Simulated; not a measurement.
# Trial structures of Al2O3: starts and ends

Method: DFT PBE, scalar-relativistic, plane waves, PAW. All cells share a 420 eV cutoff and Γ-centred k meshes spaced at most about 0.3 Å⁻¹ (2π included). No spin polarisation in the final relaxations.

Each guess was relaxed in cell and atoms at zero pressure, within the symmetry of its start. Temperature and zero-point effects are left out. Coordination counts O atoms around Al (those within 1.25 times the shortest such distance or 1.15 times the sum of covalent radii, 1.27 where that leaves under three; a plus sign parts nearer from farther groups; a slash parts the counts of unlike sites).

| guess | made from | start group | V start (Å³/atom) | end group | V end (Å³/atom) | coordination at the end | gap on mesh (eV) | E over the lowest end (meV/atom) |
| --- | --- | --- | --- | --- | --- | --- | --- | --- |
| 1 | a Materials Project cell | R3m | 9.0 | R3m | 9.3 | Al 3+2/6 | 4.01 | 91 |
| 2 | random cell | P-4m2 | 13.9 | ? | ? | ? | ? | ? |
| 3 | a cell as deposited in COD | P1 | 6.7 | Pmm2 | 9.8 | Al 4/2+4 | 3.67 | 116 |
| 4 | a Materials Project cell | R-3 | 8.9 | R-3 | 9.2 | Al 3+3/6 | 5.66 | 64 |
| 5 | a cell as deposited in COD | R-3c | 8.5 | R-3c (corundum) | 8.8 | Al 6 | 5.85 | 0 |

Guess 2 as it starts:

```cif
data_structure
_symmetry_space_group_name_H-M 'P 1'
_symmetry_Int_Tables_number 1
_cell_length_a 4.3577
_cell_length_b 4.3577
_cell_length_c 3.6668
_cell_angle_alpha 90.000
_cell_angle_beta 90.000
_cell_angle_gamma 90.000
_cell_volume 69.63
loop_
_atom_site_label
_atom_site_type_symbol
_atom_site_fract_x
_atom_site_fract_y
_atom_site_fract_z
_atom_site_occupancy
Al1 Al 0.00000 0.00000 0.50000 1
Al2 Al 0.50000 0.50000 0.00000 1
O1 O 0.00000 0.00000 0.00000 1
O2 O 0.00000 0.50000 0.47594 1
O3 O 0.50000 0.00000 0.52406 1
```

Q: Predict the end of this guess and its energy over the lowest end.

A: It ends in space group P-4m2 (No. 115), with a = 2.798 Å, c = 6.261 Å, 9.8 Å³/atom and a gap of 2.09 eV. It lies 0.63 eV/atom over the lowest end, above guess 3 and so the highest of the set. Counting O atoms around Al, this end has Al 4 and the lowest (guess 5) has Al 6.

```cif
data_structure
_symmetry_space_group_name_H-M 'P 1'
_symmetry_Int_Tables_number 1
_cell_length_a 2.7981
_cell_length_b 2.7981
_cell_length_c 6.2611
_cell_angle_alpha 90.000
_cell_angle_beta 90.000
_cell_angle_gamma 90.000
_cell_volume 49.02
loop_
_atom_site_label
_atom_site_type_symbol
_atom_site_fract_x
_atom_site_fract_y
_atom_site_fract_z
_atom_site_occupancy
Al1 Al 0.00000 0.00000 0.50000 1
Al2 Al 0.50000 0.50000 0.00000 1
O1 O 0.00000 0.00000 0.00000 1
O2 O 0.00000 0.50000 0.32983 1
O3 O 0.50000 0.00000 0.67017 1
```

The zero of energy is the elements' standard structures at the same level (O₂ as a molecule); no fitted shifts are applied.

Q: Is the lowest end bound against the elements?

A: Yes: its formation energy is −2.978 eV/atom. It lies below the elements, which doesn't yet make it stable against other compounds or structures.

Weakly bound directions are ill-defined at this level, which has no dispersion term (P-4m2), and this can change margins and order among such cells. Kohn–Sham gaps at this level usually fall short of measured ones. With atoms moved at random, R-3 came back. Other cells relaxed within their symmetry can be saddle points. Some candidate types were left out of the draw beforehand, so a known form may be missing.

Corundum comes out lowest, as expected for alumina at ambient pressure, and it is also the densest end with the widest gap. Across all five ends the gap narrows as the energy rises. Al³⁺ has no partly filled shell to favour an open or planar site, so electrostatics and packing reward the compact octahedral network. Poorly coordinated oxygen feels a weaker stabilising potential, which probably raises O 2p states at the valence-band top and helps close the gap.

Density and coordination number alone don't explain the outlier. Guesses 2 and 3 both end at 9.8 Å³/atom, yet guess 2 lies far higher. Its coordinates show that "Al 4" covers two different environments: one Al is tetrahedral, a familiar site in transition aluminas, while the other sits in a flat square of oxygen, with further oxygen only at much longer distances. That square-planar site, and the equally flat coordination of the oxygen in the same layer, probably account for much of the 0.63 eV/atom penalty.

Cost: 5 of the runs behind this (PBE cell relaxation; inputs of 5 to 10 atoms) needed 48 s to 2.9 min of wall time each (median 67 s), on one thread of Intel Xeon at 2.5 GHz (Skylake/Cascade Lake). Launch command: `dft run input.yaml --threads 1 --pin off --max-ram 2560MiB --backend cpu --events-out ev --progress --plain --runs-dir out`. The hosts were shared, so the times are rough. The program was a development build.
